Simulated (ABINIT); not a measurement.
A run of ABINIT 10.8.3 (patched build) is set up as follows.

File run.abi:

```
# Pseudopotentials
pp_dirpath "./"
pseudos "Mo.GGA_PBE-JTH.xml, Ge.GGA_PBE-JTH.xml"

# Structure
acell 4.7186907262 4.7186907262 4.7186907262 Angstrom
rprim
    -0.3518129415     0.3518129415     0.8674418184
     0.3518129415    -0.3518129415     0.8674418184
     0.3518129415     0.3518129415    -0.8674418184
ntypat 2
znucl 42 32
natom 3
typat 1 2 2
xred
     0.0000000000     0.0000000000     0.0000000000
     0.3383257100     0.3383257100     0.0000000000
     0.6616742900     0.6616742900     0.0000000000
chkprim 0
chksymtnons 0
tolsym 1.0e-6

# Plane-wave basis
ecut 22.0
pawecutdg 44.0
pawxcdev 0

# k points
kptopt 1
ngkpt 7 7 7
nshiftk 1
shiftk 0.0 0.0 0.0

# Exchange and correlation
ixc -116133

# Bands and occupations
nband 26
occopt 3
tsmear 0.05 eV

# SCF cycle
nstep 100
tolvrs 1.0e-9

# Output
iomode 3
prtwf 0
prtden 0
prteig 0
prtebands 0
enunit 1

# Relaxation
ionmov 2
ntime 60
tolmxf 0.0005
optcell 2
dilatmx 1.08
ecutsm 0.5
```

Potentials or basis: JTH PAW PBE v2.0.

Launch:

```console
$ abinit run.abi > log 2>&1
```

Problem. What does it give for the space group after relaxing (to 0.05 Å)?

Solution. I4/mmm (No. 139).

Problem. Predict the relaxed cell.

Solution. a = 4.718 Å, b = 4.718 Å, c = 4.718 Å, α = 139.05°, β = 139.05°, γ = 59.31°.

Step by step:
```tsv
step	energy change (eV)	largest force (eV/Å)	pressure (GPa)	volume (Å³)
1	0.0000	0.0445	-1.62	45.12
2	-0.0024	0.0407	-0.78	44.90
3	-0.0036	0.0220	0.18	44.65
4	-0.0037	0.0124	0.15	44.65
5	-0.0038	0.0009	0.01	44.68
```

Caveat: the k mesh is coarse (spacing up to 0.38 Å⁻¹), so the values aren't converged; the PAW data sets were made with another functional, which shifts forces and pressure a little.

Timing: the PBEsol cell relaxation behind this (3 atoms in its input) needed 8.3 min on one thread of AMD EPYC 7R43 (Zen 3). The host was shared, so the time is rough.
